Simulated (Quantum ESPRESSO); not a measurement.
Write the native input for Quantum ESPRESSO 7.5 that does the following.

| Item | Value |
| --- | --- |
| Task | single point |
| Functional | PBE |
| Potentials or basis | SSSP 1.3 efficiency PBE |
| Cutoff | 816 eV |
| Density cutoff | 6531 eV |
| k mesh | 6 × 7 × 4 |
| Occupations | fermi-dirac, width 0.05 eV |
| Spin | no spin polarisation |
| Mixing beta | 0.5 |
| Most SCF iterations | 120 |
| SCF threshold | 8e-10 Ry |

CdTe:

```xyz
4
Lattice="2.5301 -4.0087 0.0509 2.2459 3.8425 0.0435 0.1528 -0.0070 7.7572" Properties=species:S:1:pos:R:3 pbc="T T T"
Cd    2.4907   -2.8281    0.0569
Cd    2.3641    2.6532    3.9158
Te    2.4312    2.4049    6.8252
Te    2.5333   -2.5747    2.9661
```

The cell comes from a database or a generator and needn't be the stable form of this composition.

One way to write it, as run:

pw.in

```
&CONTROL
  calculation = 'scf'
  prefix = 'pwscf'
  outdir = './tmp'
  pseudo_dir = './pseudo'
  tprnfor = .true.
  tstress = .true.
  disk_io = 'nowf'
/
&SYSTEM
  ibrav = 0
  nat = 4
  ntyp = 2
  ecutwfc = 60
  ecutrho = 480
  nbnd = 26
  occupations = 'smearing'
  smearing = 'fd'
  degauss = 0.00367493
/
&ELECTRONS
  conv_thr = 8d-10
  electron_maxstep = 120
  mixing_beta = 0.5
/
ATOMIC_SPECIES
Cd   112.4140 Cd.pbe-dn-rrkjus_psl.0.3.1.UPF
Te   127.6000 Te_pbe_v1.uspp.F.UPF
CELL_PARAMETERS angstrom
   2.5300866300   -4.0087183900    0.0509383400
   2.2459092800    3.8425173700    0.0435260900
   0.1528072800   -0.0070124500    7.7572139900
ATOMIC_POSITIONS crystal
Cd     0.8502917900    0.1510686200    0.0009026800
Cd     0.1508405200    0.8487580600    0.4990473500
Te     0.1823068200    0.8176564100    0.8740709500
Te     0.8165608700    0.1825169200    0.3759790200
K_POINTS automatic
6 7 4 0 0 0
```

Potentials or basis: SSSP 1.3 efficiency PBE.

Launch:

```console
$ OMP_NUM_THREADS=1 pw.x -in pw.in > pw.out
```

Results of the run:

```
Pressure               : 0.2 GPa
Largest force          : 0.469 eV/Å
Band gap on the k mesh : 0.45 eV, direct
```

Caveat: spin-orbit coupling is left out, which moves the levels of the heavy elements.

Wall time 4.9 min on 1 thread of Intel(R) Xeon(R) Platinum 8488C (Sapphire Rapids), with other jobs on the host, peak memory 0.87 GiB.
